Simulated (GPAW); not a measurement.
Runs of GPAW 26.7.0 on SiC (Moissanite). It takes space group P6_3mc (No. 186, hexagonal). Conventional cell: a = 3.076 Å, b = 3.076 Å, c = 5.048 Å, α = 90.00°, β = 90.00°, γ = 120.00°. Si (site symmetry 3m) has 4 C at 1.87 to 1.94 Å as nearest neighbours. C (site symmetry 3m) is surrounded by 4 Si at 1.87 to 1.94 Å. 

```tsv
task	level	potentials or basis	cell	k mesh	cutoff (eV)	smearing	kernel	eta	response ecut	scissors	maxiter	gap on the mesh (eV)	pressure (GPa)	largest force (eV/Å)
optical spectrum	LDA	the program's PAW data sets (release 1.2.1) made for this functional, pw	as given	8 × 8 × 4	600	fermi-dirac 0.001 eV	LR0.2	0.05 eV	50 eV	0 eV	150	2.47	-	-
relaxation of cell and atoms	SOGGA	PAW data sets generated in the run's folder for this functional, pw	relaxed to -2 GPa	7 × 7 × 4	800	fermi-dirac 0.05 eV	-	-	-	-	150	2.46	-1.5	0.03
energy-loss spectrum	LDA	the program's PAW data sets (release 1.2.1) made for this functional, pw	as given	8 × 8 × 4	600	fermi-dirac 0.001 eV	RPA	0.3 eV	50 eV	-	150	2.47	-	-
relaxation of cell and atoms	BP86	PAW data sets generated in the run's folder for this functional, pw	relaxed	7 × 7 × 4	800	fermi-dirac 0.05 eV	-	-	-	-	150	2.70	0.0	-
single point	LDA	the program's PAW data sets (release 1.2.1) made for this functional, pw	as given	8 × 8 × 4	600	fermi-dirac 0.05 eV	-	-	-	-	80	2.47	(a)	0.75
```

Alike in all rows: no spin polarisation.

**Question.** Estimate the missing entries.

**Answer.** (a) -2.6.

Caveats: an odd mesh through Γ misses points on the zone boundary, where band edges often lie (some runs); the real-space grid changes only in steps as the cell moves (some runs); the long-wavelength limit can be off by a per cent or two (some runs); independent-particle spectra lack excitons (some runs); the highest transitions drop out of the frequency grid (some runs); the cutoff is short for stress and forces, so pressures can be off by a GPa or more (some runs).

Runs at the PBE level aren't shown here.

Time and hardware: 5 timed runs behind this (inputs of 4 atoms) needed 18 s to 12 min of wall time each (median 1.9 min), on one thread of Arm Neoverse V1. For example: LDA single point, 18 s; SOGGA cell relaxation, 1.9 min; BP86 cell relaxation, 1.9 min. The times give a sense of scale, and aren't a controlled comparison. The hosts were shared, so the times are rough.
